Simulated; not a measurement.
**CsH: elastic constants from stress and strain**

```yaml
crystal:
  lattice:
    - [0.00000, 3.18800, 3.18800]
    - [3.18800, 0.00000, 3.18800]
    - [3.18800, 3.18800, 0.00000]
  atoms:
    - { symbol: Cs, position: [0.00000, 0.00000, 0.00000] }
    - { symbol: H, position: [0.50000, 0.50000, 0.50000] }
```

Atom numbers follow the list: Cs1, H2.

The cell is COD entry 9008622, as deposited and not checked against the literature; nothing was relaxed.

No spin–orbit coupling, which matters for the heavy atoms here.

Theory: DFT, PBE, all-electron LAPW, scalar-relativistic.

Settings: a Γ-centred 8×8×8 k mesh, Fermi–Dirac smearing of 0.03 eV, basis error target 0.5 meV/atom, no spin polarisation.

The unstrained cell is at 0.26 GPa. Large strains and very small stresses are left out. Each strain is applied once, with fractional coordinates held (clamped ions), and σ below is the change of stress, positive in tension. One finite strain gives stress–strain coefficients at this pressure with an error of the order of the strain times third-order constants, a few per cent for each per cent of strain.

Estimate the stiffness probed by this change, and the stress that it gives: z strained by +1 % at fixed volume.

σzz − σxx = 0.29 GPa and εzz − εxx = 0.0150, so C11 − C12 = (σzz − σxx)/(εzz − εxx) = 19 GPa.

Scaling the volume by 0.9750 and 1.0250 gives 0.53 GPa and 0.03 GPa. Combine this with the best C11 − C12 to estimate C11 and C12.

B = −ΔP/Δln V = 10.0 GPa = (C11 + 2 C12)/3; with C11 − C12 = 19.5 GPa, C11 = B + (2/3)(C11 − C12) = 23 GPa and C12 = B − (C11 − C12)/3 = 4 GPa.

Timing: 4 timed runs behind this (inputs of 2 atoms) took 3 to 8.9 s of wall time each, on one thread of Arm Neoverse V1. Launch command: `dft run input.yaml --threads 1 --pin off --max-ram 2048MiB --backend cpu --events-out ev --progress --plain --runs-dir out`. The hosts were shared with other jobs. The program was a development build.
